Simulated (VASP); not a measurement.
GaAgS2: relaxation of cell and atoms with PBEsol

GaAgS2:

```xyz
8
Lattice="-2.8770 2.8770 5.1475 2.8770 -2.8770 5.1475 2.8770 2.8770 -5.1475" Properties=species:S:1:pos:R:3 pbc="T T T"
Ag    0.0000    2.8770    2.5737
Ag    0.0000    0.0000    0.0000
Ga    2.8770    0.0000    2.5737
Ga    0.0000    0.0000    5.1475
S     1.4385   -1.1278    3.8606
S     1.1278    1.4385    6.4344
S     1.4385    4.0048   -1.2869
S     1.7492    1.4385    1.2869
```

```json
{
  "Program": "VASP 6.6.1",
  "Task": "relaxation of cell and atoms",
  "Functional": "PBEsol",
  "Potentials or basis": "VASP PAW PBE potentials, release 64 (Ag, Ga_d, S)",
  "Cutoff": "600 eV",
  "k mesh": "5 × 5 × 5",
  "Occupations": "fermi-dirac, width 0.05 eV",
  "Spin": "no spin polarisation",
  "Further INCAR settings": "ALGO = Normal; EDIFF = 1e-06; IBRION = 2; EDIFFG = -0.01; NSW = 60; ISIF = 3"
}
```

- Relaxed volume: 20.93 Å³/atom
- Relaxed cell: a = 6.594 Å, b = 6.594 Å, c = 6.594 Å, α = 129.26°, β = 129.26°, γ = 74.59°
- Space group after relaxing (to 0.05 Å): I-42d (No. 122)
- Energy gained by relaxing: 36.2 meV/atom
- Ionic steps: 13
- Pressure after relaxing: 0.0 GPa
- Largest force after relaxing: 0.005 eV/Å
- Band gap on the k mesh: 0.95 eV, direct

Forces in eV/Å, atoms in the order of the input:
```
Ag   0.000  0.000  0.000
Ag   0.000  0.000  0.000
Ga   0.000  0.000  0.000
Ga   0.000  0.000  0.000
S    0.000 -0.005  0.000
S    0.005  0.000  0.000
S    0.000  0.005  0.000
S   -0.005  0.000  0.000
```

Step by step:
```
step  energy change (eV)  largest force (eV/Å)  pressure (GPa)  volume (Å³)
   1              0.0000                1.1090            0.32       170.43
   2             -0.1808                0.5912           -0.99       171.47
   3             -0.2449                0.0766           -2.01       172.54
   4             -0.2766                0.0727            1.02       164.95
   5             -0.2843                0.0209            0.04       167.21
   6             -0.2843                0.0183           -0.04       167.31
   7             -0.2861                0.0017            0.02       167.32
   8             -0.2884                0.0476            0.09       167.33
   9             -0.2885                0.0657            0.11       167.33
  10             -0.2893                0.0195           -0.21       167.98
  11             -0.2894                0.0281           -0.14       167.86
  12             -0.2897                0.0048            0.08       167.33
  13             -0.2897                0.0046            0.01       167.48
```

Final structure:
```xyz
8
Lattice="-2.8252 2.8252 5.2454 2.8252 -2.8252 5.2454 2.8252 2.8252 -5.2454" Properties=species:S:1:pos:R:3 pbc="T T T"
Ag    0.0000    2.8252    2.6227
Ag    0.0000    0.0000    0.0000
Ga    2.8252    0.0000    2.6227
Ga    0.0000    0.0000    5.2454
S     1.4126   -1.2315    3.9340
S     1.2315    1.4126    6.5567
S     1.4126    4.0568   -1.3113
S     1.5937    1.4126    1.3113
```

Levels at points of the mesh, in eV from the valence-band top:
| k point | band 33 | band 34 | band 35 | band 36 | band 37 | band 38 | band 39 | band 40 |
| --- | --- | --- | --- | --- | --- | --- | --- | --- |
| (0.00, 0.00, 0.00) | -1.84 | -0.26 | -0.26 | 0.00 | 0.95 | 2.61 | 3.41 | 4.69 |

Wall time 18 min on 1 thread of Intel(R) Xeon(R) Platinum 8559C (Emerald Rapids), with other jobs on the host, peak memory 0.53 GiB.

Caveat: the PAW data sets were made with another functional, which shifts forces and pressure a little. Expect the measured gap to be larger: semilocal functionals such as PBEsol lack the derivative discontinuity.
